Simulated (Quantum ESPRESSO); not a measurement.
GeSe under changes of volume

One of the cells (22.567 Å³/atom); the others are scaled copies at fixed shape and fractional positions:

```
Se Ge
1.0
    10.79000    0.00000    0.00000
     0.00000    3.82000    0.00000
     0.00000    0.00000    4.38000
Se Ge
4 4
Direct
  0.14800 0.25000 0.50300
  0.64800 0.25000 0.99700
  0.35200 0.75000 0.00300
  0.85200 0.75000 0.49700
  0.87900 0.25000 0.10600
  0.37900 0.25000 0.39400
  0.62100 0.75000 0.60600
  0.12100 0.75000 0.89400
```

* Program: Quantum ESPRESSO 7.5
* Functional: PBE
* Potentials or basis: SG15 PBE 1.2
* Cutoff: 952 eV
* Density cutoff: 3810 eV
* k mesh: 2 × 5 × 4
* Occupations: fermi-dirac, width 0.05 eV
* Spin: no spin polarisation

```tsv
volume (Å³/atom)	energy over the lowest point (meV/atom)	pressure (GPa)	gap on the mesh (eV)	largest force (eV/Å)
21.213	58.93	8.0	0.58	0.637
21.664	38.89	6.2	0.63	0.475
22.115	23.48	4.7	0.67	0.358
22.567	12.34	3.3	0.71	0.258
23.018	4.91	2.0	0.75	0.180
23.469	?	?	?	?
23.921	0.00	-0.2	0.82	0.225
```

Question: What does the run at 23.469 Å³/atom give?

Answer: Energy over the lowest point 0.91 meV/atom; pressure 0.8 GPa; gap on the mesh 0.79 eV; largest force 0.145 eV/Å.

Worked out: A Birch-Murnaghan fit of order 3 (a polynomial in V^(-2/3)) to the other rows has its minimum at 23.84 Å³/atom with B0 = V·E''(V) = 53 GPa and B' = 4.5 at fixed shape and positions, which overstates the stiffness. It gives 0.93 meV/atom at 23.469 Å³/atom, against the run's 0.91, and -dE/dV = 0.9 GPa, against 0.8. A straight line through the other rows of the gap, of slope 1.99 eV per unit of ln V (its deformation potential), gives 0.79 eV, against the run's 0.79.

Energies are extrapolated to zero smearing.

Caveats: an odd mesh through Γ misses points on the zone boundary, where band edges often lie. Spin-orbit coupling on Ge, Se is left out.

Cost: 7 timed runs behind this (PBE single point; inputs of 8 atoms) took 2.3 to 2.4 min of wall time each (median 2.3 min), on 2 MPI ranks of Arm Neoverse V1. Launch command: `OMP_NUM_THREADS=1 mpirun -n 2 pw.x -nk 2 -in pw.in > pw.out`. The hosts were shared, so the times are rough.
